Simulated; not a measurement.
A crystal relaxed with r2SCAN in a plane-wave code has space group P4/nmm:1 (No. 129) and a = 4.740 Å, c = 7.824 Å.

```
atom  site       x       y       z
  Ba    2c  0.0000  0.5000  0.1721
  Xx    2a  0.0000  0.0000  0.0000
   I    2c  0.0000  0.5000  0.6604
```

With r2SCAN the gap is 3.19 eV and direct, at Z. The HSE06 gap is direct at Z: 3.66 eV. The PBE gap is direct at Z: 2.77 eV. Meshes: r2SCAN 6×6×4, HSE06 4×4×2, PBE 6×6×4. r2SCAN's ε∞ is 4.2 along x and y, 4.1 along z.

Q: Which element is Xx?
A. H
B. Br
C. Cs
D. Cl

A: A. Xx is H: BaHI (started from an entry of an open crystallographic database) with hydrogen sites as listed. Ba is surrounded by 4 H at 2.73 Å and 6 I at 3.60–4.00 Å; H is surrounded by 4 Ba at 2.73 Å and 4 I at 3.56 Å; I is surrounded by 4 H at 3.56 Å and 6 Ba at 3.60–4.00 Å.

No spin polarisation and no zero-point or thermal motion.

Spin-orbit coupling is left out, which matters wherever the heavy atoms make up the band edges.

The meshes of the hybrids are coarse, so their gaps aren't converged to the digits shown.

For a response run the program warns that the ground state's bands aren't all converged, so ε∞ carries an extra error.

Run times: 8 timed runs behind this (inputs of 6 atoms) took 4.8 to 41 s of wall time each (median 27 s), on 2 threads of AMD EPYC 7R13 (Zen 3), plus one NVIDIA H100 GPU for 3 of the runs. The hosts were shared with other jobs. The program was a development build.
